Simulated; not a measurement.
# Calculated Ba-137 nuclear quadrupole resonance for BaReH9

Cell: a computed structure from the Materials Project (it need not be an observed phase), taken as it stands.

Space group Cmcm (No. 63); a = 5.2075, b = 9.4072, c = 9.3657 Å.

| site | Wyckoff | site symmetry | x | y | z |
| --- | --- | --- | --- | --- | --- |
| Ba | 4a | 2/m.. | 0.0000 | 0.0000 | 0.0000 |
| Re | 4c | m2m | 0.5000 | 0.1841 | 0.2500 |
| H5 | 8f | m.. | 0.5000 | 0.1106 | 0.0853 |
| H9 | 16h | 1 | 0.7432 | 0.2500 | 0.3516 |
| H17 | 8g | ..m | 0.7136 | 0.0451 | 0.2500 |
| H21 | 4c | m2m | 0.5000 | 0.3624 | 0.2500 |

One atom of each set is listed; the run and its k-mesh use a cell of 22 atoms with edges of 5.38, 5.38, 9.37 Å.

All values are calculated (DFT, r2SCAN, plane waves and PAW, scalar-relativistic, 500 eV cutoff, Γ-centred 6×6×3 k-points, Fermi–Dirac smearing 0.02 eV), not measured.

Ba-137: I = 3/2, Q = 236.0 mb (year-2017 value). Static lattice, zero field.

Problem. At which frequencies do the Ba-137 NQR lines lie?

Solution. For I = 3/2 there is one line, ν = (|C_Q|/2)(1 + η²/3)^½.

```json
{"site": "Ba", "atoms": "2", "V_zz (10²¹ V/m²)": "-5.32", "C_Q (MHz)": "-30.4", "η": "0.28", "line frequencies (MHz)": "15.4"}
```

Problem. And for 135Ba (I = 3/2, Q = 153.0 mb) on Ba?

Solution. C_Q scales with Q to -19.7 MHz, with lines at 9.97 MHz.

The largest force is 0.3 eV/Å, so the atoms aren't at the calculated equilibrium and relaxing them would move these values. Without spin–orbit coupling (the program notes it for Ba) the gradients can shift by some per cent, and by up to a factor of two, as the program warns.

Cost: the run behind this (22 atoms in its input) took 1.7 min of wall time on one thread of Arm Neoverse N1. Command: `dft run input.yaml --threads 1 --pin off --max-ram 2560MiB --backend cpu --events-out ev --progress --plain --runs-dir out`. The host was shared, and the program was a development build.
